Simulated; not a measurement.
Runs of the program on TlBr. The structure is cubic, space group Pm-3m (No. 221). The conventional cell has a = 3.980 Å, b = 3.980 Å, c = 3.980 Å, α = 90.00°, β = 90.00°, γ = 90.00°. Tl (site symmetry m-3m) is surrounded by 8 Br at 3.45 Å. Br (site symmetry m-3m) is surrounded by 8 Tl at 3.45 Å.

```csv
potentials or basis,spin,k mesh,cutoff (eV),basis error allowed,pressure (GPa)
"all-electron LAPW, non-relativistic",off,7 × 7 × 7,135,0.001 eV/atom,0.0
all-electron PAW datasets made for the crystal,off,7 × 7 × 7,240,-,-1.2
"all-electron LAPW, inner shells corrected to Dirac's equation",off,7 × 7 × 7,136,0.001 eV/atom,-1.2
"all-electron LAPW, relativistic spinors","SOC, no magnetisation",5 × 5 × 5,136,0.001 eV/atom,(a)
"all-electron LAPW, scalar-relativistic",off,5 × 5 × 5,136,0.001 eV/atom,-1.2
```

Alike in all rows: task band structure; level PBEsol; cell as given; smearing fermi-dirac 0.05 eV.

Problem. Fill in the values left out.

Solution. (a) -1.4.

Caveats: relativity is left out, which matters for the heavier elements (some runs).

The runs don't all hold the same shells in valence.

Time and hardware: 5 timed runs behind this (inputs of 2 atoms) took 3.9 to 26 s of wall time each (median 5.6 s), on one thread of Intel Xeon 6975P-C (Granite Rapids) or Intel Xeon Platinum 8488C (Sapphire Rapids). The hosts were shared, and the program was a development build.
